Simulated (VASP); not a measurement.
# RbCl (Pm-3m) in VASP: notebook

One crystal, RbCl, is run at these levels: HSE06; tasks: single point.

Everything below comes from runs of VASP 6.6.1. Logs are shortened: lines on timing, memory, paths and dates and some standing lists are left out, and cuts for length are marked.

### Step 1. The crystal as given

Symmetry: Pm-3m, No. 221, cubic system. Conventional cell: a = 3.883 Å, b = 3.883 Å, c = 3.883 Å, α = 90.00°, β = 90.00°, γ = 90.00°. Rb (site symmetry m-3m) is surrounded by 8 Cl at 3.36 Å. Around Cl (site symmetry m-3m) lie 8 Rb at 3.36 Å.

Measurements of this composition are mostly on another form, of space group No. 225.

### Step 2. Single point, HSE06, non-collinear spin, zero start, spin-orbit coupling

The input, POSCAR:

```
RbCl
1.0
    3.8827751984      0.0000000000      0.0000000000
    0.0000000000      3.8827751984      0.0000000000
    0.0000000000      0.0000000000      3.8827751984
Rb Cl
1 1
Direct
    0.0000000000      0.0000000000      0.0000000000
    0.5000000000      0.5000000000      0.5000000000
```

The input, INCAR.step1:

```
PREC = Accurate
ENCUT = 520
EDIFF = 1E-5
ISMEAR = -1
SIGMA = 0.025
LREAL = F
LASPH = T
NELM = 150
ALGO = Normal
ISIF = 2
LWAVE = T
MAGMOM = 0 0 0 0 0 0
LORBIT = 11
LSORBIT = T
GGA_COMPAT = F
LORBMOM = T
GGA = PE
NBANDS = 28
```

The input, INCAR.step2:

```
PREC = Accurate
ENCUT = 520
EDIFF = 1E-7
ISMEAR = -1
SIGMA = 0.025
LREAL = F
LASPH = T
NELM = 150
ALGO = Normal
ISIF = 2
LWAVE = F
LCHARG = T
MAGMOM = 0 0 0 0 0 0
LORBIT = 11
LSORBIT = T
GGA_COMPAT = F
LORBMOM = T
GGA = PE
LHFCALC = T
HFSCREEN = 0.2079
PRECFOCK = Normal
LVHAR = T
ISTART = 1
NBANDS = 28
```

The input, KPOINTS:

```
Automatic mesh
0
Gamma
  4 4 4
```

Potentials or basis: VASP PAW PBE potentials, release 64 (Rb_sv, Cl).

Launch:

```sh
> cat potpaw_PBE.64/Rb_sv/POTCAR potpaw_PBE.64/Cl/POTCAR > POTCAR
> cp INCAR.step1 INCAR
> mpirun -np 1 vasp_ncl > vasp.out
> cp INCAR.step2 INCAR
> mpirun -np 1 vasp_ncl > vasp.out
```

OUTCAR:

```text
PREC = Accurate
   ENCUT = 520
   EDIFF = 1E-7
   ISMEAR = -1
   LREAL = F
   LASPH = T
   NELM = 150
   ISIF = 2
   LORBIT = 11
   LSORBIT = T
   GGA = PE
   LHFCALC = T
   HFSCREEN = 0.2079
   PRECFOCK = Normal
   ISTART = 1

 ion  position               nearest neighbor table
   1  0.000  0.000  0.000-   2 3.36   2 3.36   2 3.36   2 3.36   2 3.36   2 3.36   2 3.36   2 3.36

   2  0.500  0.500  0.500-   1 3.36   1 3.36   1 3.36   1 3.36   1 3.36   1 3.36   1 3.36   1 3.36

  LATTYP: Found a simple cubic cell.
 ALAT       =     3.8827751984

  Lattice vectors:

 A1 = (   3.8827751984,   0.0000000000,   0.0000000000)
 A2 = (   0.0000000000,   3.8827751984,   0.0000000000)
 A3 = (   0.0000000000,   0.0000000000,   3.8827751984)

Analysis of symmetry for initial positions (statically):
=====================================================================
 Subroutine PRICEL returns:
 Original cell was already a primitive cell.

 Routine SETGRP: Setting up the symmetry group for a
 simple cubic supercell.

 Subroutine GETGRP returns: Found 48 space group operations
 (whereof 48 operations were pure point group operations)
 out of a pool of 48 trial point group operations.

The static configuration has the point symmetry O_h .

Analysis of symmetry for dynamics (positions and initial velocities):
=====================================================================
 Subroutine PRICEL returns:
 Original cell was already a primitive cell.

 Routine SETGRP: Setting up the symmetry group for a
 simple cubic supercell.

 Subroutine GETGRP returns: Found 48 space group operations
 (whereof 48 operations were pure point group operations)
 out of a pool of 48 trial point group operations.

The dynamic configuration has the point symmetry O_h .

Analysis of structural, dynamic, and magnetic symmetry:
=====================================================================
 Subroutine PRICEL returns:
 Original cell was already a primitive cell.

 Routine SETGRP: Setting up the symmetry group for a
 simple cubic supercell.

 Subroutine GETGRP returns: Found 48 space group operations
 (whereof 48 operations were pure point group operations)
 out of a pool of 48 trial point group operations.

The overall configuration has the point symmetry O_h .

 Subroutine INISYM returns: Found 48 space group operations
 (whereof 48 operations are pure point group operations),
 and found     1 'primitive' translations

----------------------------------------------------------------------------------------

                                     Primitive cell

  volume of cell :      58.5365

  direct lattice vectors                    reciprocal lattice vectors
     3.882775198  0.000000000  0.000000000     0.257547746  0.000000000  0.000000000
     0.000000000  3.882775198  0.000000000     0.000000000  0.257547746  0.000000000
     0.000000000  0.000000000  3.882775198     0.000000000  0.000000000  0.257547746

  length of vectors
     3.882775198  3.882775198  3.882775198     0.257547746  0.257547746  0.257547746

  position of ions in fractional coordinates (direct lattice)
     0.000000000  0.000000000  0.000000000
     0.500000000  0.500000000  0.500000000

  ion indices of the primitive-cell ions
   primitive index   ion index
                 1           1
                 2           2

----------------------------------------------------------------------------------------

 KPOINTS: Automatic mesh

Automatic generation of k-mesh.
 Grid dimensions read from file:
 generate k-points for:    4    4    4

 Generating k-lattice:
[... 87 lines left out ...]
  volume of cell :       58.54
 maximum number of plane-waves:      3192
 NGX is ok and might be reduce to    30
  NGX = 24; NGY = 24; NGZ = 24

 number of electron      16.0000001 magnetization       0.0000000      0.0000000      0.0000000

 number of electron      16.0000001 magnetization      -0.0000000      0.0000000     -0.0000000

 number of electron      16.0000001 magnetization       0.0000000     -0.0000000      0.0000000

 Free energy of the ion-electron system (eV)
  ---------------------------------------------------
  ext. energy  EPLUGINS =         0.00000000
  ---------------------------------------------------
  free energy    TOTEN  =        -7.63792318 eV

  energy without entropy =       -7.63792318  energy(sigma->0) =       -7.63792318

 E-fermi :  -0.8987     XC(G=0):  -6.9520

 val. band max:       -1.5105230747   @ k =   0.5000   0.5000   0.0000
 cond. band min:       5.0023720227   @ k =   0.0000   0.0000   0.0000
 fundamental gap:      6.5128950974
 Fermi energy:        -0.8986989142

 k-point     1 :       0.0000    0.0000    0.0000
  band No.  band energies     occupation
      1     -27.5951      1.00000
      2     -27.5951      1.00000
      3     -15.1405      1.00000
      4     -15.1405      1.00000
      5     -10.9245      1.00000
      6     -10.9245      1.00000
[... 299 lines left out ...]
     27      10.0570      0.00000
     28      10.0570      0.00000

------------------------ aborting loop because EDIFF is reached ----------------------------------------

  FORCE on cell =-STRESS in cart. coord.  units (eV):
  Direction    XX          YY          ZZ          XY          YZ          ZX
  --------------------------------------------------------------------------------------
  -------------------------------------------------------------------------------------
  Total        0.5243708      0.5243708      0.5243708      0.0000000      0.0000000      0.0000000
  in kB       14.3523273     14.3523273     14.3523273      0.0000000      0.0000000      0.0000000
  external PRESSURE =      14.3523273 kB  Pullay stress =       0.0000000 kB

 VOLUME and BASIS-vectors are now :
 -----------------------------------------------------------------------------
  energy-cutoff  :      520.00
  volume of cell :       58.54
      direct lattice vectors                 reciprocal lattice vectors
     3.882775198  0.000000000  0.000000000     0.257547746  0.000000000  0.000000000
     0.000000000  3.882775198  0.000000000     0.000000000  0.257547746  0.000000000
     0.000000000  0.000000000  3.882775198     0.000000000  0.000000000  0.257547746

 POSITION                                       TOTAL-FORCE (eV/Angst)
 -----------------------------------------------------------------------------------
      0.00000      0.00000      0.00000         0.000000      0.000000      0.000000
      1.94139      1.94139      1.94139         0.000000      0.000000      0.000000
 -----------------------------------------------------------------------------------
    total drift:                               -0.000000     -0.000000     -0.000001

  FREE ENERGIE OF THE ION-ELECTRON SYSTEM (eV)
  ---------------------------------------------------
  free  energy   TOTEN  =        -7.6379231819 eV

  energy  without entropy=       -7.6379231819  energy(sigma->0) =       -7.63792318

 orbital moment (x)

 # of ion     p       d       tot
 ----------------------------------------
  1        -0.000   0.000   0.000
  2         0.000   0.000   0.000
 ----------------------------------------
            0.000   0.000   0.000

 orbital moment (y)

 # of ion     p       d       tot
 ----------------------------------------
  1         0.000   0.000   0.000
  2        -0.000   0.000  -0.000
 ----------------------------------------
           -0.000   0.000  -0.000

 orbital moment (z)

 # of ion     p       d       tot
 ----------------------------------------
  1        -0.000  -0.000  -0.000
  2         0.000   0.000   0.000
 ----------------------------------------
           -0.000  -0.000  -0.000

 Spin-Orbit-Coupling matrix elements

 Ion:    1  E_soc:     -0.0510499
 l=   1
     0.0000000    -0.0085060    -0.0085060
    -0.0085060     0.0000000    -0.0085060
    -0.0085060    -0.0085060     0.0000000
 l=   2
     0.0000000    -0.0000008     0.0000000    -0.0000008    -0.0000015
    -0.0000008     0.0000000    -0.0000011    -0.0000008    -0.0000004
     0.0000000    -0.0000011     0.0000000    -0.0000011     0.0000000
    -0.0000008    -0.0000008    -0.0000011     0.0000000    -0.0000004
    -0.0000015    -0.0000004     0.0000000    -0.0000004     0.0000000
 l=   3
     0.0000000     0.0000000     0.0000000     0.0000000     0.0000000     0.0000000     0.0000000
     0.0000000     0.0000000     0.0000000     0.0000000     0.0000000     0.0000000     0.0000000
     0.0000000     0.0000000     0.0000000     0.0000000     0.0000000     0.0000000     0.0000000
     0.0000000     0.0000000     0.0000000     0.0000000     0.0000000     0.0000000     0.0000000
     0.0000000     0.0000000     0.0000000     0.0000000     0.0000000     0.0000000     0.0000000
     0.0000000     0.0000000     0.0000000     0.0000000     0.0000000     0.0000000     0.0000000
     0.0000000     0.0000000     0.0000000     0.0000000     0.0000000     0.0000000     0.0000000

 Ion:    2  E_soc:     -0.0028655
 l=   1
     0.0000000    -0.0004776    -0.0004776
    -0.0004776     0.0000000    -0.0004776
    -0.0004776    -0.0004776     0.0000000
 l=   2
     0.0000000     0.0000000     0.0000000     0.0000000     0.0000000
     0.0000000     0.0000000     0.0000000     0.0000000     0.0000000
     0.0000000     0.0000000     0.0000000     0.0000000     0.0000000
     0.0000000     0.0000000     0.0000000     0.0000000     0.0000000
     0.0000000     0.0000000     0.0000000     0.0000000     0.0000000
 l=   3
     0.0000000     0.0000000     0.0000000     0.0000000     0.0000000     0.0000000     0.0000000
     0.0000000     0.0000000     0.0000000     0.0000000     0.0000000     0.0000000     0.0000000
     0.0000000     0.0000000     0.0000000     0.0000000     0.0000000     0.0000000     0.0000000
     0.0000000     0.0000000     0.0000000     0.0000000     0.0000000     0.0000000     0.0000000
     0.0000000     0.0000000     0.0000000     0.0000000     0.0000000     0.0000000     0.0000000
     0.0000000     0.0000000     0.0000000     0.0000000     0.0000000     0.0000000     0.0000000
     0.0000000     0.0000000     0.0000000     0.0000000     0.0000000     0.0000000     0.0000000

 total charge

# of ion       s       p       d       tot
------------------------------------------
    1        1.942   5.415   0.020   7.377
    2        1.583   3.589   0.000   5.171
--------------------------------------------------
tot          3.525   9.003   0.020  12.548

 magnetization (x)

# of ion       s       p       d       tot
------------------------------------------
    1        0.000   0.000  -0.000  -0.000
    2       -0.000  -0.000   0.000  -0.000
--------------------------------------------------
tot         -0.000  -0.000  -0.000  -0.000

 magnetization (y)

# of ion       s       p       d       tot
------------------------------------------
    1       -0.000  -0.000  -0.000  -0.000
    2        0.000  -0.000   0.000  -0.000
--------------------------------------------------
tot         -0.000  -0.000  -0.000  -0.000

 magnetization (z)

# of ion       s       p       d       tot
------------------------------------------
    1        0.000   0.000  -0.000   0.000
    2       -0.000   0.000   0.000  -0.000
--------------------------------------------------
tot          0.000   0.000  -0.000   0.000
```

Wall time 20 min (1 thread of Intel Xeon Platinum 8559C (Emerald Rapids), shared host); peak memory 0.4 GiB.

What came out:

```yaml
Free_energy: -7.6379 eV
Pressure: 1.4 GPa
Net_moment: 0.00 μB per cell
Valence_electrons_inside_the_program's_atomic_spheres: Rb 7.38; Cl 5.17
```

Moments on the atoms (μB; x, y, z):
```
Rb  0.00 0.00 0.00
Cl  0.00 0.00 0.00
```

Caveat: the k mesh is coarse (spacing up to 0.40 Å⁻¹), so the values aren't converged, least of all with exact exchange; the PAW data sets were made with another functional, which shifts forces and pressure a little.

### Step 3. Single point, HSE06, non-collinear spin, zero start, spin-orbit coupling

This run uses another cell than the first one, of 29.88 Å³/atom, 1.021 times its volume.

The input, POSCAR:

```
RbCl
1.0
    3.9095538046      0.0000000000      0.0000000000
    0.0000000000      3.9095538046      0.0000000000
    0.0000000000      0.0000000000      3.9095538046
Rb Cl
1 1
Direct
    0.0000000000      0.0000000000      0.0000000000
    0.5000000000      0.5000000000      0.5000000000
```

The input, INCAR.step1:

```
SYSTEM = RbCl
PREC = Accurate
ENCUT = 520
EDIFF = 1E-5
ISMEAR = -1
SIGMA = 0.025
LREAL = .False.
LASPH = .True.
NELM = 150
ALGO = Normal
ISIF = 2
LWAVE = .True.
LCHARG = .False.
LNONCOLLINEAR = .True.
MAGMOM = 0 0 0 0 0 0
LORBIT = 11
LSORBIT = .True.
GGA_COMPAT = .False.
LORBMOM = .True.
NBANDS = 28
GGA = PE
```

The input, INCAR.step2:

```
SYSTEM = RbCl
PREC = Accurate
ENCUT = 520
EDIFF = 1E-7
ISMEAR = -1
SIGMA = 0.025
LREAL = .False.
LASPH = .True.
NELM = 150
ALGO = Normal
ISIF = 2
LWAVE = .False.
LCHARG = .False.
LNONCOLLINEAR = .True.
MAGMOM = 0 0 0 0 0 0
LORBIT = 11
LSORBIT = .True.
GGA_COMPAT = .False.
LORBMOM = .True.
GGA = PE
LHFCALC = .True.
HFSCREEN = 0.2079
PRECFOCK = Normal
NBANDS = 28
ISTART = 1
```

The input, KPOINTS:

```
Automatic mesh
0
Gamma
  4 4 4
  0 0 0
```

Potentials or basis: VASP PAW PBE potentials, release 64 (Rb_sv, Cl).

Launch:

```sh
> cat potpaw_PBE.64/Rb_sv/POTCAR potpaw_PBE.64/Cl/POTCAR > POTCAR
> cp INCAR.step1 INCAR
> mpirun -np 1 vasp_ncl > vasp.out
> cp INCAR.step2 INCAR
> mpirun -np 1 vasp_ncl > vasp.out
```

It took 28 min on 1 thread of Intel Xeon Platinum 8559C (Emerald Rapids), shared host; peak memory 0.4 GiB.

It converged, with:

| Item | Value |
| --- | --- |
| Free energy | -7.6472 eV |
| Pressure | 0.9 GPa |
| Net moment | 0.00 μB per cell |
| Valence electrons inside the program's atomic spheres | Rb 7.38; Cl 5.17 |

Moments on the atoms (μB; x, y, z):
```
Rb  0.00 0.00 0.00
Cl  0.00 0.00 0.00
```

Caveat: the k mesh is coarse (spacing up to 0.40 Å⁻¹), so the values aren't converged, least of all with exact exchange; the PAW data sets were made with another functional, which shifts forces and pressure a little.
